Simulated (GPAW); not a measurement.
CsPbCl3 in GPAW: the effect of target pressure

Crystal: CsPbCl3.

```
CELL_PARAMETERS angstrom
5.60500 0.00000 0.00000
0.00000 5.60500 0.00000
0.00000 0.00000 5.60500
ATOMIC_POSITIONS crystal
Pb 0.50000 0.50000 0.50000
Cs 0.00000 0.00000 0.00000
Cl 0.50000 0.00000 0.50000
Cl 0.00000 0.50000 0.50000
Cl 0.50000 0.50000 0.00000
```

Alike in all runs:

| Property | Result |
| --- | --- |
| Program | GPAW 26.7.0 |
| Task | relaxation of cell and atoms |
| Functional | PBEsol |
| Potentials or basis | PAW data sets generated in the run's folder for this functional |
| Cutoff | 600 eV |
| Basis | pw |
| k mesh | 5 × 5 × 5 |
| Occupations | fermi-dirac, width 0.05 eV |
| Spin | no spin polarisation |

Each run relaxes the cell or the atoms first.

```csv
target pressure,target pressure,relaxed volume (Å³/atom),gap on the mesh (eV)
0 GPa,-,35.22,2.81
2 GPa,2 GPa,32.95,2.64
5 GPa,5 GPa,?,?
10 GPa,10 GPa,27.98,2.15
20 GPa,20 GPa,24.77,1.77
30 GPa,30 GPa,22.74,1.54
```

Q: What does the run with target pressure 5 GPa give?

A: Relaxed volume 30.51 Å³/atom; gap on the mesh 2.42 eV.

Worked out: In Murnaghan's law V^(-B') rises as a straight line in P. The other rows fit best with B' = 3.7, V0 = 35.21 Å³/atom and B0 = 28 GPa, which gives 30.64 Å³/atom at 5 GPa, against the run's 30.51. A parabola through the other rows of the gap on the mesh, of slope -0.0628 eV per GPa there, gives 2.45 eV, against the run's 2.42.

Caveats: the real-space grid changes only in steps as the cell moves; spin-orbit coupling is left out, which as a rule narrows the gap of such compounds by several tenths of an eV; an odd mesh through Γ misses points on the zone boundary, where band edges often lie; the volume moved by over 15 % at a fixed basis, so the end points are rough (some runs); the relaxation stopped at its first step, so nothing moved (some runs).

Runs at the PBE level aren't shown here.

Cost: 6 timed runs behind this (PBEsol cell relaxation; inputs of 5 atoms) took 42 s to 3.9 min of wall time each (median 2.7 min), on one thread of Arm Neoverse V1. The hosts were shared with other jobs, which can slow a run.
